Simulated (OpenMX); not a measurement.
TlCl under changes of volume

One of the cells (28.743 Å³/atom); the others are scaled copies at fixed shape and fractional positions:

```
CELL_PARAMETERS angstrom
3.85939 0.00000 0.00000
0.00000 3.85939 0.00000
0.00000 0.00000 3.85939
ATOMIC_POSITIONS crystal
Tl 0.00000 0.00000 0.00000
Cl 0.50000 0.50000 0.50000
```

* Program: OpenMX 3.8.5
* Functional: PBE
* Potentials or basis: OpenMX 2013 PBE set, Tl8.0-s3p2d2f1, Cl7.0-s2p2d1f1, fixed grid of 50 × 50 × 50 points
* k mesh: 7 × 7 × 7
* Occupations: fermi-dirac, width 0.05 eV
* Spin: no spin polarisation

```csv
volume (Å³/atom),energy over the lowest point (meV/atom),gap on the mesh (eV)
26.488,38.00,2.48
27.052,?,?
27.615,16.67,2.54
28.743,4.68,2.59
29.306,1.52,2.61
29.870,0.00,2.64
```

Question: What does the run at 27.052 Å³/atom give?

Answer: Energy over the lowest point 26.08 meV/atom; gap on the mesh 2.51 eV.

Worked out: A Birch-Murnaghan fit of order 3 (a polynomial in V^(-2/3)) to the other rows has its minimum at 30.19 Å³/atom, just outside them, with B0 = V·E''(V) = 20 GPa and B' = 5.5. It gives 26.01 meV/atom at 27.052 Å³/atom, against the run's 26.08. A straight line through the other rows of the gap, of slope 1.3 eV per unit of ln V (its deformation potential), gives 2.51 eV, against the run's 2.51.

Energies are extrapolated to zero smearing.

Caveats: the basis has few d functions beyond the semicore shells, which can make volumes several per cent too large; spin-orbit coupling is left out, which as a rule narrows the gap of such compounds by several tenths of an eV; an odd mesh through Γ misses points on the zone boundary, where band edges often lie; the basis of atomic orbitals isn't converged, which shifts pressures, moduli and gaps.

Run times: 6 timed runs behind this (PBE single point; inputs of 2 atoms) took 1.7 to 2 min of wall time each (median 1.8 min), on one thread of Arm Neoverse V1. Launch command: `openmx TlCl.dat -nt 1 > TlCl.std`. The hosts were shared with other jobs.
